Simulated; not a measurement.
TlI (started from an entry of an open crystallographic database), relaxed with r2SCAN+rVV10, was run under altered settings. All numbers are computed, without spin polarisation but where a row says otherwise.

```
CELL_PARAMETERS angstrom
4.18642 0.00000 0.00000
0.00000 4.18642 0.00000
0.00000 0.00000 4.18642
ATOMIC_POSITIONS crystal
Tl 0.00000 0.00000 0.00000
I 0.50000 0.50000 0.50000
```

The base run's other keys:
```yaml
kpoints:
  mp_grid: { grid: [4, 4, 4] }
hamiltonian:
  xc: hse06
scf:
  occupations: { method: fixed }
  n_extra_bands: 4
```

It takes 11 iterations with 1365 plane waves at 420 eV and 10 k points, and leaves a mean stress of +1.28 GPa. The gap over this mesh is 2.208 eV.

Outcomes, with energy and stress as changes against the base:

| setting | outcome | ΔF (meV/atom) | Δ mean stress (GPa) | gap on the mesh (eV) | iterations |
| --- | --- | --- | --- | --- | --- |
| PBE hybrid, exx coeff 0.15, unscreened | converged | – | +0.1 | 2.355 | 10 |
| hamiltonian.xc: cam_b3lyp | converged | – | +1.2 | 4.710 | 12 |
| PBE hybrid, exx coeff 0.75, omega 0.2078 1/Å | converged | – | -0.5 | 3.429 | 16 |

A dash marks a value that wasn't obtained or can't be compared. Stress is positive in compression.

- PBE hybrid, exx coeff 0.15, unscreened. That is 15 % exact exchange, at all ranges, against HSE06's 25 % screened at 0.208 1/Å. The mean stress moves by +0.1 GPa and the gap on the mesh by +0.147 eV (to 2.355). Totals of different functionals aren't comparable.
- hamiltonian.xc: cam_b3lyp. The mean stress moves by +1.2 GPa and the gap on the mesh by +2.502 eV (to 4.710). It's another functional on the same cell, so totals aren't comparable.
- PBE hybrid, exx coeff 0.75, omega 0.2078 1/Å. That is 75 % exact exchange, screened with ω = 0.2078 1/Å, against HSE06's 25 % screened at 0.208 1/Å. The mean stress moves by -0.5 GPa and the gap on the mesh by +1.221 eV (to 3.429). Totals of different functionals aren't comparable.

Spin-orbit coupling is left out; in compounds of Pb, Bi, Tl or Hg it can lower a gap by up to about 1 eV, split its edges or invert the bands.

The stress of a hybrid is loosely converged in these runs.

The meshes of the hybrids are coarse, so their gaps aren't converged to the digits shown.

Timing: 4 timed runs behind this (inputs of 2 atoms) needed 57 to 66 s of wall time each, on 4 threads (processor not recorded). Of these: HSE06 single point, 64 s. Launch command: `dft run input.yaml --threads 4 --pin off --max-ram 3686MiB --backend cpu --events-out ev --progress --plain --runs-dir out`. The program was a development build.
